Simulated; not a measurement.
# InGaP2: properties at the relaxed cell

An exercise on one series of results from a longer session: the logs are not shown, and one member is left open.

Program: an electronic-structure code. Level of theory: DFT PBEsol, scalar-relativistic, plane waves, PAW. These are calculated values, not measurements.

## Starting point

The structure is trigonal, space group R3m (No. 160). Conventional cell: a = 3.999 Å, b = 3.999 Å, c = 19.686 Å, α = 90.00°, β = 90.00°, γ = 120.00°. Around In (site symmetry 3m) lie 4 P at 2.49 to 2.54 Å. Ga (site symmetry 3m) is surrounded by 4 P at 2.35 to 2.42 Å. P (site symmetry 3m) is surrounded by 1 Ga at 2.35 Å and 3 In at 2.49 Å. P (site symmetry 3m) is surrounded by 3 Ga at 2.42 Å and 1 In at 2.54 Å.

As a file:

```cif
data_structure
_symmetry_space_group_name_H-M 'P 1'
_symmetry_Int_Tables_number 1
_cell_length_a 6.9562
_cell_length_b 6.9562
_cell_length_c 6.9562
_cell_angle_alpha 33.410
_cell_angle_beta 33.410
_cell_angle_gamma 33.410
_cell_volume 90.88
loop_
_atom_site_label
_atom_site_type_symbol
_atom_site_fract_x
_atom_site_fract_y
_atom_site_fract_z
_atom_site_occupancy
In1 In 0.50071 0.50071 0.50071 1
Ga1 Ga 0.00006 0.00006 0.00006 1
P1 P 0.11936 0.11936 0.11936 1
P2 P 0.62986 0.62986 0.62986 1
```

It goes back to an entry of the Materials Project, which need not be the stable form.

It is the result of an earlier relaxation at this level (volume 22.72 Å³/atom; gap on the mesh: 0.66 eV).

The first run:

Contents of input.yaml:

```yaml
crystal:
  lattice:
    - [1.9793015934, 1.1427503077, 6.4955826386]
    - [-1.9793015934, 1.1427503077, 6.4955826386]
    - [0.0, -2.2855006155, 6.4955826386]
  atoms:
    - { symbol: In, position: [0.5007126258, 0.5007126258, 0.5007126258] }
    - { symbol: Ga, position: [6.39492e-05, 6.39492e-05, 6.39492e-05] }
    - { symbol: P, position: [0.1193631398, 0.1193631398, 0.1193631398] }
    - { symbol: P, position: [0.6298592852, 0.6298592852, 0.6298592852] }
basis:
  ecutwfc: 420
kpoints:
  mp_grid: { grid: [12, 12, 12] }
hamiltonian:
  xc: pbesol
scf:
  occupations: { method: gaussian, width: 0.02 }
output:
  forces: true
  stress: true
  eigenvalues: true
  write_density: true
  write_potential: true
  elf: true
  volumetric_format: npy
relax:
  adjacent_minimum: "off"
  f_tol: 0.01
  max_steps: 30
  cell: { stress_tol: 0.1, fix: [volume] }
```

Started as:

```sh
> dft run input.yaml --threads 1 --pin off --max-ram 2560MiB --backend cpu --events-out ev --progress --plain --runs-dir out
```

Among the steps run: Point at V/V0 = 0.97; The cell scaled to 1.03 of its volume; The cell scaled to 0.94 of its volume; Point at V/V0 = 1.06.

One table of the session follows, with a row left open; its other results are not shown here.

It belongs to the step «Energy against volume». 

| volume (Å³/atom) | energy above the lowest point (meV/atom) | pressure (GPa) | gap on the mesh (eV) |
| --- | --- | --- | --- |
| 21.356 | 20.9 | 5.20 | 0.94 |
| 22.038 | 4.9 | 2.38 | 0.80 |
| 22.720 | 0.0 | -0.01 | 0.66 |
| 23.401 | ? | ? | ? |
| 24.083 | 16.9 | -3.75 | 0.38 |

Estimate the missing values for volume (Å³/atom) = 23.401.

Worked estimate for «energy above the lowest point (meV/atom)». A straight line through the neighbours (22.720, 0.0) and (24.083, 16.9) gives 0.0 + (16.9 − 0.0) × (23.401 − 22.720) / (24.083 − 22.720) = 8.4; a parabola fitted to 3 rows on both sides gives 4.0.

As computed: energy above the lowest point (meV/atom): 4.5; pressure (GPa): -2.03; gap on the mesh (eV): 0.52. In «energy above the lowest point (meV/atom)» the line misses by +3.9 and the parabola by -0.5.

Wall-clock times with 4 atoms in the input, where recorded: PBEsol fixed-volume relaxation (4 runs), 2.5 to 2.8 min each; PBEsol cell relaxation, 2.8 min. They ran on one thread of Arm Neoverse V2. The times give a sense of scale, and aren't a controlled comparison. The hosts were shared with other jobs. The program was a development build.
